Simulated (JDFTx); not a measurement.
GaP under changes of volume

One of the cells (20.236 Å³/atom); the others are scaled copies at fixed shape and fractional positions:

```
CELL_PARAMETERS angstrom
3.84172 0.00000 0.00000
-1.92086 3.32703 0.00000
0.00000 0.00000 6.33293
ATOMIC_POSITIONS crystal
Ga 0.33333 0.66667 0.00005
Ga 0.66667 0.33333 0.50005
P 0.33333 0.66667 0.37395
P 0.66667 0.33333 0.87395
```

Measurements of this composition are mostly on another form, of space group No. 216.

| Item | Value |
| --- | --- |
| Program | JDFTx 1.7.0 (patched build) |
| Functional | PBEsol |
| Potentials or basis | PseudoDojo-SR-PBEsol-0.4.1-standard with smoothed tails |
| Cutoff | 1088 eV |
| Density cutoff | 8708 eV |
| k mesh | 8 × 8 × 4 |
| Occupations | fermi-dirac, width 0.05 eV |
| Spin | no spin polarisation |

```csv
volume (Å³/atom),energy over the lowest point (meV/atom),pressure (GPa),gap on the mesh (eV),largest force (eV/Å)
19.022,?,?,?,?
19.427,6.37,3.1,1.35,0.013
19.831,0.86,1.2,1.32,0.005
20.236,0.00,-0.5,1.27,0.002
20.641,3.29,-2.1,1.22,0.009
21.046,10.30,-3.5,1.17,0.015
21.450,20.64,-4.7,1.13,0.020
```

Q: What does the run at 19.022 Å³/atom give?

A: Energy over the lowest point 17.06 meV/atom; pressure 5.3 GPa; gap on the mesh 1.32 eV; largest force 0.021 eV/Å.

Worked out: A Birch-Murnaghan fit of order 3 (a polynomial in V^(-2/3)) to the other rows has its minimum at 20.11 Å³/atom with B0 = V·E''(V) = 84 GPa and B' = 4.5 at fixed shape and positions, which overstates the stiffness. It gives 17.07 meV/atom at 19.022 Å³/atom, against the run's 17.06, and -dE/dV = 5.3 GPa, against 5.3. A parabola through the other rows of the gap, of slope -1.8 eV per unit of ln V there, extrapolates to 1.39 eV, against the run's 1.32.

Energies are extrapolated to zero smearing.

A mesh can miss the band edges. Spin-orbit coupling on Ga is left out.

Time and hardware: 7 timed runs behind this (PBEsol equation of state; inputs of 4 atoms) took 4.7 to 5.6 min of wall time each (median 5.4 min), on one thread of Arm Neoverse V1. Launch command: `jdftx -c 1 -i GaP.in -o GaP.out`. The hosts were shared, so the times are rough.
